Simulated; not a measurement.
Runs of the program on SrMn2P2. The structure is trigonal, space group P-3m1 (No. 164). Conventional cell: a = 3.852 Å, b = 3.852 Å, c = 7.126 Å, α = 90.00°, β = 90.00°, γ = 120.00°. Sr (site symmetry -3m) has 6 P at 3.06 Å as nearest neighbours. Mn (site symmetry 3m) is surrounded by 4 P at 2.27 to 2.32 Å. Around P (site symmetry 3m) lie 4 Mn at 2.27 to 2.32 Å. The cell is a database's computed one.

| task | level | spin | cell | k mesh | points for each segment of the path | gap on the mesh (eV) | pressure (GPa) | moment (μB) | relaxed volume (Å³/atom) | largest force (eV/Å) |
| --- | --- | --- | --- | --- | --- | --- | --- | --- | --- | --- |
| relaxation of cell and atoms | LDA | collinear, ferromagnetic start | relaxed | 8 × 8 × 4 | - | - | 0.0 | 2.61 | 16.72 | - |
| relaxation of cell and atoms | revPBE | collinear, ferromagnetic start | relaxed | 8 × 8 × 4 | - | none | 0.0 | 4.58 | 18.80 | - |
| band structure | BLYP | collinear, ferromagnetic start | as given | 8 × 8 × 4 | 14 | none | 4.1 | 4.07 | - | 0.19 |
| band structure | PBE | non-collinear, ferromagnetic start, SOC | as given | 6 × 6 × 3 | 14 | none | -0.4 | 4.14 | - | (a) |
| band structure | revPBE | collinear, ferromagnetic start | as given | 8 × 8 × 4 | 14 | none | 2.0 | 4.33 | - | (b) |

Alike in all rows: potentials or basis built-in PAW; cutoff (eV) 420; smearing fermi-dirac 0.05 eV.

Problem. Fill in the values left out.

Solution. (a) 0.04; (b) 0.13.

Caveats: the PAW data sets come from PBE, with cores solved anew for the run's functional, which leaves a small shift of forces and pressure (some runs); the plane-wave basis is chosen anew once the cell has moved, so the energies of steps on either side of that aren't comparable (some runs); the thresholds are loose for stress (some runs).

A k mesh can miss the band edges, and rows without SOC leave out spin-orbit coupling on Sr.

A gap of «none» marks a metal or a gap under the smearing width.

Wall times with 5 atoms in the input: revPBE band structure, 24 s; BLYP band structure, 25 s; revPBE cell relaxation, 38 s; LDA cell relaxation, 56 s; PBE band structure with spin-orbit coupling, 2.4 min. They ran on 2 threads of Intel Xeon Platinum 8175M (Skylake/Cascade Lake) or Intel Xeon Platinum 8259CL (Skylake/Cascade Lake). Launch command: `dft run input.yaml --threads 2 --pin off --max-ram 5632MiB --backend cpu --events-out ev --progress --plain --runs-dir out`. This isn't a like-for-like benchmark. The hosts were shared, so the times are rough. The program was a development build.
